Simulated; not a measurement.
MnGa₄ (Im-3m)

Level of theory: DFT PBEsol, scalar-relativistic, plane waves, PAW.

Settings: cutoff 420 eV, Γ-centred mesh 10×10×10 on the computed 5-atom cell, Gaussian smearing of 0.10 eV; collinear spin from starting moments 0.62 0 0 0 0 μB.

The structure is relaxed at this level of theory with its symmetry kept. Whether it is the stable form of this composition wasn't checked.

```yaml
crystal:
  lattice:
    - [-2.75478, 2.75478, 2.75478]
    - [2.75478, -2.75478, 2.75478]
    - [2.75478, 2.75478, -2.75478]
  atoms:
    - { symbol: Mn, position: [0.00000, 0.00000, 0.00000] }
    - { symbol: Ga, position: [0.00000, 0.00000, 0.50000] }
    - { symbol: Ga, position: [0.00000, 0.50000, 0.00000] }
    - { symbol: Ga, position: [0.50000, 0.00000, 0.00000] }
    - { symbol: Ga, position: [0.50000, 0.50000, 0.50000] }
```

Formation energy from the elements' standard states (uncorrected)?

-0.178 eV/atom.

Density of states at the Fermi level?

2.05 states/eV per cell.

Löwdin character within 0.5 eV of the Fermi level?

Mn 3d 51 %, Ga 4p 44 %.

Bulk modulus?

105 GPa.

Its pressure derivative?

4.7.

Bader charges (e)?

Mn (1 in the cell) -0.15, Ga (4 in the cell) 0.04.

Total moment?

0.53 μB per cell.

Site moments (μB; atoms counted from 1 over the whole cell)?

Mn (atom 1) 0.56.

Only this magnetic start was tried.

Timing: 8 of the runs behind this (inputs of 4 to 29 atoms) took 4.8 s to 2.5 min of wall time each (median 47 s), on 1 to 8 threads of AMD EPYC 7R43 (Zen 3) or Arm Neoverse V2 (where recorded). For example: PBEsol single point (4 runs), 43 to 47 s each on one thread; PBEsol cell relaxation, 56 s on 2 threads. This isn't a like-for-like benchmark. Some hosts were shared, so the times are rough. The program was a development build.
